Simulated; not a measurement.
# MgSe (Fm-3m): notebook

The runs below take MgSe through Born charges and dielectric tensor, band structure, with PBEsol, r2SCAN.

Program: an electronic-structure code. These are calculated values, not measurements. Logs are shortened: lines on timing, memory, paths and dates and some standing lists are left out, and cuts for length are marked.

## Step 1: Starting point

Symmetry: Fm-3m, No. 225, cubic system. The conventional cell has a = 5.451 Å, b = 5.451 Å, c = 5.451 Å, α = 90.00°, β = 90.00°, γ = 90.00°. Se (site symmetry m-3m) is surrounded by 6 Mg at 2.73 Å. Mg (site symmetry m-3m) is surrounded by 6 Se at 2.73 Å.

## Step 2: Born charges and dielectric tensor, PBEsol

File input.yaml:

```yaml
crystal:
  lattice:
    - [0.0, 2.7255, 2.7255]
    - [2.7255, 0.0, 2.7255]
    - [2.7255, 2.7255, 0.0]
  atoms:
    - { symbol: Se, position: [0.5, 0.5, 0.5] }
    - { symbol: Mg, position: [0.0, 0.0, 0.0] }
hamiltonian:
  xc: pbesol
  pseudopotentials: { kind: paw }
kpoints:
  mp_grid: { grid: [8, 8, 8] }
scf:
  occupations: { method: fixed }
output:
  eigenvalues: true
dielectric:
  method: response
```

Potentials or basis: built-in PAW.

Launch:

```bash
> dft run input.yaml --threads 2 --pin off --max-ram 5632MiB --backend cpu --events-out ev --progress --plain --runs-dir out
```

Standard output:

```text
Warning: RAYON_NUM_THREADS=2 ignored (pool sized by the plan → 2); use --threads N
Engine: dft, aarch64-unknown-linux-gnu
Pseudopotentials: kind: paw
Pseudopotential: Se, paw, valence charge 16, recommended cutoff 420 eV (normal), Se.paw
Pseudopotential: Mg, paw, valence charge 10, recommended cutoff 420 eV (normal), Mg.paw
Functional definition: PBEsol
  exchange = pbesol_x
  correlation = pbesol_c
Crystal: 2 atoms, lattice volume = 40.492 Å³
Basis set: ecut = 420 eV, 749 PW (Γ), exchange–correlation on 54×54×54 points (8 copies of the dense FFT grid, shifted against one another)
Bands: 17, of which v1, the nominal top of the filled ones, is band 13 counted from 1 (12 counted from 0)
Symmetry: 48 space group operations
k-points: 59 of 512 (irreducible under 8 space group operations, time reversal used)
Non-local potential: Se, projectors of the file, l = 0: 2, l = 1: 2, l = 2: 3, l = 3: 1
Non-local potential: Mg, projectors of the file, l = 0: 3, l = 1: 2, l = 2: 1
PAW form: soft (Blöchl's): semilocal exchange-correlation on the pseudo side does not see the compensation charge
PAW frozen core: Se, regenerated for the run's functional, and the local potential with it (the file was generated under x = pbe(κ = 0.804, μ = 0.2195149727645171), c = pbe(β = 0.06672455060314922))
PAW frozen core: Mg, regenerated for the run's functional, and the local potential with it (the file was generated under x = pbe(κ = 0.804, μ = 0.2195149727645171), c = pbe(β = 0.06672455060314922))
PAW one-centre angular grid: Se, 590 points (default); XC on 64 Gauss nodes
PAW one-centre angular grid: Mg, 110 points (default); XC on 64 Gauss nodes
Initial density: superposition of atomic densities (neutral atoms: chi_scale 0, normalization atom), corrected by the library's trained network
Initial wavefunctions: pseudopotential atomic-orbital guess
Functional: x = pbesol(κ = 0.804, μ = 0.12345679012345678), c = pbesol(β = 0.046)
SCF iter   1: F=—  HF=-7338.785826 eV  |F-HF|=—  |Δ(HF+E_count)|=         —  Δρ=2.53e-3  dr2=3.15e-3  ethr=1.77e-3  ⟨swp⟩=4.9  Hψ=4262  notcnv=0  defer=93
preconditioner: auto → none  [insulator: Δε(μ)=1.737 eV  Ē_g=11.215 eV  n_scr=14 (ndim 8)  ℏωp=16.5 eV  f_vac=0.000  ε∞_Penn≈3.2]
SCF iter   2: F=—  HF=-7338.783844 eV  |F-HF|=—  |Δ(HF+E_count)|=   1.98e-3  Δρ=1.04e-3  dr2=3.16e-4  ethr=1.21e-5  ⟨swp⟩=3.0  Hψ=2226  notcnv=0  defer=113
SCF iter   3: F=—  HF=-7338.783837 eV  |F-HF|=—  |Δ(HF+E_count)|=   6.61e-6  Δρ=3.05e-4  dr2=1.92e-5  ethr=1.22e-6  ⟨swp⟩=2.7  Hψ=1798  notcnv=0  defer=79
SCF iter   4: F=—  HF=-7338.783843 eV  |F-HF|=—  |Δ(HF+E_count)|=   6.50e-6  Δρ=5.71e-5  dr2=7.17e-7  ethr=7.38e-8  ⟨swp⟩=1.0  Hψ=1008  notcnv=0  defer=4
SCF iter   5: F=—  HF=-7338.783843 eV  |F-HF|=—  |Δ(HF+E_count)|=   2.30e-7  Δρ=2.31e-6  dr2=9.89e-10  ethr=2.76e-9  ⟨swp⟩=1.1  Hψ=1023  notcnv=0
SCF iter   6: F=—  HF=-7338.783843 eV  |F-HF|=—  |Δ(HF+E_count)|=   1.54e-9  Δρ=5.37e-7  dr2=1.05e-10  ethr=1.00e-12  ⟨swp⟩=4.2  Hψ=3518  notcnv=0
SCF iter   7: F=-7338.783843 eV  HF=-7338.783843 eV  |F-HF|=1.36e-11  |Δ(HF+E_count)|=  4.82e-11  Δρ=1.41e-7  dr2=1.30e-11  ethr=1.00e-12  ⟨swp⟩=3.0  Hψ=2280  notcnv=0
SCF 1 converged in 7 iterations: F = -7338.783843 eV  dr2 = 1.30e-11
DFPT response loops at Γ: preconditioner auto → none (the input reference at scf.mixing.eps_inf says where Resta's filter doesn't serve); β = 0.50; Broyden in place of MSR1
── the response to a field inside a basis, on 8×8×8 k-points: an SCF that follows is theirs, and a resumed run solves both again ──
Bands: 14, of which v1, the nominal top of the filled ones, is band 13 counted from 1 (12 counted from 0)
k-points: 60 of 512 (irreducible under 12 space group operations)
Initial density: handed on by an earlier stage of this run
Initial wavefunctions: pseudopotential atomic-orbital guess (no wavefunctions were taken with the density)
Eigensolver: Dense (60 Hₖ)
SCF iter   1: F=—  HF=-7338.782471 eV  |F-HF|=—  |Δ(HF+E_count)|=         —  Δρ=7.83e-5  dr2=1.22e-6  ethr=1.00e-1
preconditioner: auto → none  [insulator: Δε(μ)=1.995 eV  Ē_g=8.738 eV  n_scr=14 (ndim 8)  ℏωp=16.5 eV  f_vac=0.000  ε∞_Penn≈4.6]
SCF iter   2: F=—  HF=-7338.782471 eV  |F-HF|=—  |Δ(HF+E_count)|=   1.32e-7  Δρ=3.85e-5  dr2=2.10e-7  ethr=4.70e-9
SCF iter   3: F=-7338.782471 eV  HF=-7338.782471 eV  |F-HF|=2.98e-8  |Δ(HF+E_count)|=   1.78e-7  Δρ=1.48e-5  dr2=3.13e-8  ethr=8.08e-10
SCF 1 converged in 3 iterations: F = -7338.782471 eV  dr2 = 3.13e-8
DFPT response loops at Γ: mixed as the last ones told, above
SCF converged after 7 iterations
Free energy (F): -7338.783843 eV
Harris-Foulkes:  -7338.783843 eV  (|F-HF|=1.36e-11)
Internal energy: -7338.783843 eV  (E = F + TS)
E sigma→0 (E₀):  -7338.783843 eV
Fermi energy:    7.675454 eV
--- Per-component energies (eV) ---
  E_band       = -701.617587
  E_kinetic    = 196.916087
  E_local      = -3825.499553  (includes V_loc(G=0)·N_el)
  E_nonlocal   = -497.751549
  E_hartree    = 1685.261132
  E_xc         = -133.552744
  E_vxc        = -137.348737  (∫ρ·V_xc dr)
  E_paw        = -2148.766041  (= ΣΔE_a)
  E_vpaw       = 191.544341  (= ΣTr[D̂ρ^β])
  E_aug_tail   = -0.000610  (compensation charges beyond the density's cutoff)
  E_ewald      = -2616.457878
  E_core_change = 1.067313  (= ΣΔE_core)
  E_smearing   = -0.000000  (= −TS)
  E_closure    = 0.000000  (closes the sum)
  Σ components = -7338.783843   (vs F -7338.783843, Δ=0.00e0)
--- Band table (eV; the first three rows and the last of 59) ---
  k-point 0: bands = ["-67.2600", "-38.5899", "-38.5899", "-38.5834", "-38.5834", "-38.5834", "-34.2003", "-34.2003", "-34.2003", "-5.2975", "7.6755", "7.6755", "7.6755", "10.1745", "15.0304", "15.0304", "15.0304"]
  k-point 1: bands = ["-67.2600", "-38.5899", "-38.5899", "-38.5834", "-38.5833", "-38.5833", "-34.2009", "-34.2003", "-34.2003", "-5.1635", "6.4372", "7.5734", "7.5734", "11.1527", "14.6985", "15.2594", "15.2594"]
  k-point 2: bands = ["-67.2599", "-38.5899", "-38.5899", "-38.5833", "-38.5832", "-38.5832", "-34.2021", "-34.2004", "-34.2004", "-4.8045", "4.6320", "7.3527", "7.3527", "11.7004", "14.7093", "14.7093", "15.3789"]
  k-point 58: bands = ["-67.2598", "-38.5899", "-38.5898", "-38.5832", "-38.5832", "-38.5827", "-34.2026", "-34.2026", "-34.2015", "-3.8120", "4.3250", "4.3250", "5.1053", "12.2070", "14.6055", "15.1603", "15.1603"]
--- Dielectric response (ions clamped): 3 representative field directions + reference, inside a basis on a mesh of 512 k-points (Σ response iterations 15) ---
  ε∞ (high-frequency dielectric tensor):
        6.686599     0.000000    -0.000000
        0.000000     6.686599    -0.000000
       -0.000000    -0.000000     6.686599
  Born effective charges Z* (e; rows j = field, columns β = displacement):
    site 0:
        -2.43470    0.00000    0.00000
        -0.00000   -2.43470   -0.00000
         0.00000   -0.00000   -2.43470
    site 1:
         2.43470    0.00000   -0.00000
         0.00000    2.43470    0.00000
        -0.00000    0.00000    2.43470
  Z* charge neutrality: 3.547e-4 e pre-enforcement
  solved inside a basis spanned on kpoints, on 8×8×8 k-points, its susceptibility summed on 12×12×12: ε∞ is read to err by 1.8e-2, Z* by 1.7e-2 e (field_mesh: kpoints solves on kpoints); Z* is corrected for what the basis lacks
```

It took 18 s on 2 threads of Arm Neoverse V2, shared host; peak memory 0.47 GiB.

What came out:

```yaml
Free_energy: -7338.7838 eV
Band_gap_on_the_k_mesh: 1.77 eV, indirect (least direct gap 2.50 eV)
Electronic_dielectric_tensor_diagonal: 6.69
Born_charges_mean_of_the_diagonal: Se -2.43; Mg +2.43 e
```

Levels at points of the mesh, in eV from the valence-band top:
| k point | band 11 | band 12 | band 13 | band 14 | band 15 | band 16 |
| --- | --- | --- | --- | --- | --- | --- |
| (0.00, 0.00, 0.00) | 0.00 | 0.00 | 0.00 | 2.50 | 7.35 | 7.35 |
| (0.00, 0.00, -0.50) | -4.98 | -0.59 | -0.59 | 3.71 | 6.06 | 6.06 |
| (0.00, -0.50, -0.50) | -4.30 | -1.80 | -1.80 | 1.77 | 3.85 | 11.63 |
| (-0.50, 0.00, -0.50) | -4.30 | -1.80 | -1.80 | 1.77 | 3.85 | 11.63 |

Electronic dielectric tensor:
```
6.69 0.00 0.00
0.00 6.69 0.00
0.00 0.00 6.69
```

Born effective charge tensors (e):
atom 1, Se
```
-2.43  0.00  0.00
 0.00 -2.43  0.00
 0.00  0.00 -2.43
```
atom 2, Mg
```
2.43 0.00 0.00
0.00 2.43 0.00
0.00 0.00 2.43
```

Caveat: the PAW data sets come from PBE, with cores solved anew for the run's functional, which leaves a small shift of forces and pressure.

## Step 3: Band structure, r2SCAN, spin-orbit coupling, no magnetisation

File input.yaml:

```yaml
crystal:
  lattice:
    - [0.0, 2.7255, 2.7255]
    - [2.7255, 0.0, 2.7255]
    - [2.7255, 2.7255, 0.0]
  atoms:
    - { symbol: Se, position: [0.5, 0.5, 0.5] }
    - { symbol: Mg, position: [0.0, 0.0, 0.0] }
hamiltonian:
  xc: r2scan
  pseudopotentials: { kind: paw_fr }
magnetization:
  noncollinear: true
  spin_orbit: true
kpoints:
  mp_grid: { grid: [6, 6, 6] }
  band_path:
    path:
      - [[0.0, 0.0, 0.0], [0.5, 0.0, 0.5], [0.5, 0.25, 0.75], [0.375, 0.375, 0.75], [0.0, 0.0, 0.0], [0.5, 0.5, 0.5], [0.625, 0.25, 0.625], [0.5, 0.25, 0.75], [0.5, 0.5, 0.5], [0.375, 0.375, 0.75]]
      - [[0.625, 0.25, 0.625], [0.5, 0.0, 0.5]]
    npoints: 14
scf:
  occupations: { method: fermi_dirac, width: 0.05 }
  n_extra_bands: 6
output:
  forces: true
  stress: true
  eigenvalues: true
  fatbands: true
  write_density: true
  write_potential: true
  elf: true
  volumetric_format: npy
```

Potentials or basis: built-in PAW.

Launch:

```bash
> dft run input.yaml --threads 2 --pin off --max-ram 5632MiB --backend cpu --events-out ev --progress --plain --runs-dir out
```

Standard output:

```text
Warning: RAYON_NUM_THREADS=2 ignored (pool sized by the plan → 2); use --threads N
scf.n_extra_bands = 6 over 26 filled bands (N_el = 26.0): the run solves 32 bands
[... 1 set-up line as earlier in the session ...]
Pseudopotentials: kind: paw_fr
Pseudopotential: Se, paw_fr, valence charge 16, recommended cutoff 500 eV (meta_gga), Se.paw#standard-fr
Pseudopotential: Mg, paw_fr, valence charge 10, recommended cutoff 500 eV (meta_gga), Mg.paw#standard-fr
Functional definition: r2SCAN
  parameter k0 = 0.174
  parameter k1 = 0.065
  parameter a1 = 4.9479
  exchange = r2scan_x(k0 = k0, k1 = k1, a1 = a1)
  correlation = r2scan_c
non-collinear run that drives no moment, with spin-orbit: no starting moment large enough to seed its density (crystal.atoms[].spin), no starting occupations that ask for one, no magnetisation constraint and no magnetic field, so the semilocal B_xc is pinned to zero
Crystal: 2 atoms, lattice volume = 40.492 Å³
Basis set: ecut = 500 eV, 965 PW (Γ), exchange–correlation on 120×120×120 points (64 copies of the dense FFT grid, shifted against one another)
Bands: 32, of which v1, the nominal top of the filled ones, is band 26 counted from 1 (25 counted from 0)
Symmetry: 48 space group operations + 48 with time reversal
[... 43 lines left out ...]
  E_paw        = -2217.949036  (= ΣΔE_a)
  E_vpaw       = 163.668204  (= ΣTr[D̂ρ^β])
  E_aug_tail   = -0.000210  (compensation charges beyond the density's cutoff)
  E_vtau       = 7.689782  (kinetic-family band-sum trace: ∫τ·v_τ [+ j·A + Jᵃ·Aᵃ] dr)
  E_ewald      = -2616.457878
  E_core_change = -1.774558  (= ΣΔE_core)
  E_smearing   = -0.000000  (= −TS)
  E_closure    = 0.000000  (closes the sum)
  Σ components = -7404.087216   (vs F -7404.087216, Δ=0.00e0)
--- Forces (eV/Å), atoms counted from 1 ---
  atom   1  Se     0.00000000    -0.00000000    -0.00000000
  atom   2  Mg    -0.00000000     0.00000000    -0.00000000
  max |Σ_I F_I| component: 3.35e-30 eV/Å
--- Stress (GPa, compression-positive) ---
        0.822139      -0.000000       0.000000
        0.000000       0.822139       0.000000
        0.000000       0.000000       0.822139
  P = ⅓ Tr σ = 0.8221 GPa (8.221 kbar)
--- Band table (eV; the first three rows and the last of 16) ---
  k-point 0: bands = ["-70.7044", "-70.7044", "-39.8648", "-39.8648", "-39.8648", "-39.8648", "-38.9706", "-38.9706", "-38.9706", "-38.9706", "-38.9660", "-38.9660", "-35.9977", "-35.9977", "-35.7078", "-35.7078", "-35.7078", "-35.7078", "-5.8712", "-5.8712", "7.2344", "7.2344", "7.6501", "7.6501", "7.6501", "7.6501", "11.0384", "11.0384", "15.5353", "15.5353", "15.5353", "15.5353"]
  k-point 1: bands = ["-70.7044", "-70.7044", "-39.8648", "-39.8648", "-39.8647", "-39.8647", "-38.9706", "-38.9706", "-38.9705", "-38.9705", "-38.9659", "-38.9659", "-35.9980", "-35.9980", "-35.7084", "-35.7084", "-35.7078", "-35.7078", "-5.6296", "-5.6296", "5.7392", "5.7392", "7.2160", "7.2160", "7.4702", "7.4702", "12.2397", "12.2397", "15.3413", "15.3413", "15.7481", "15.7481"]
  k-point 2: bands = ["-70.7044", "-70.7044", "-39.8648", "-39.8648", "-39.8646", "-39.8646", "-38.9708", "-38.9708", "-38.9704", "-38.9704", "-38.9658", "-38.9658", "-35.9985", "-35.9985", "-35.7096", "-35.7096", "-35.7078", "-35.7078", "-5.0579", "-5.0579", "3.5021", "3.5021", "6.9056", "6.9056", "7.1608", "7.1608", "12.2601", "12.2601", "14.7084", "14.7084", "14.7111", "14.7111"]
  k-point 15: bands = ["-70.7043", "-70.7043", "-39.8646", "-39.8646", "-39.8645", "-39.8645", "-38.9704", "-38.9704", "-38.9704", "-38.9704", "-38.9655", "-38.9655", "-35.9995", "-35.9995", "-35.7101", "-35.7101", "-35.7092", "-35.7092", "-4.3433", "-4.3433", "3.6265", "3.6265", "4.7924", "4.7924", "5.1710", "5.1710", "11.7540", "11.7540", "13.9242", "13.9242", "16.5175", "16.5175"]
```

Wall time 27 s (2 threads of Arm Neoverse V2, shared host); peak memory 0.59 GiB.

Results:

- Free energy: -7404.0872 eV
- Pressure: 0.8 GPa
- Band gap on the k mesh: 2.36 eV, indirect (least direct gap 3.39 eV)
- Band gap along the path: 2.36 eV, indirect (least direct gap 3.39 eV)

Levels at the corners of the path, in eV from the valence-band top:
```tsv
point	band 23	band 24	band 25	band 26	band 27	band 28	band 29	band 30
Γ	0.00	0.00	0.00	0.00	3.39	3.39	7.89	7.89
X	-2.06	-2.06	-1.85	-1.85	2.36	2.36	4.39	4.39
W	-3.41	-3.41	-2.63	-2.63	5.06	5.06	7.63	7.63
K	-3.46	-3.46	-1.60	-1.60	3.57	3.57	6.79	6.79
Γ	0.00	0.00	0.00	0.00	3.39	3.39	7.89	7.89
L	-0.88	-0.88	-0.62	-0.62	4.40	4.40	6.60	6.60
U	-3.46	-3.46	-1.60	-1.60	3.57	3.57	6.79	6.79
W	-3.41	-3.41	-2.63	-2.63	5.06	5.06	7.63	7.63
L	-0.88	-0.88	-0.62	-0.62	4.40	4.40	6.60	6.60
K	-3.46	-3.46	-1.60	-1.60	3.57	3.57	6.79	6.79
U	-3.46	-3.46	-1.60	-1.60	3.57	3.57	6.79	6.79
X	-2.06	-2.06	-1.85	-1.85	2.36	2.36	4.39	4.39
```

Caveat: the PAW data sets come from PBE, with cores solved anew for the run's functional, which leaves a small shift of forces and pressure.
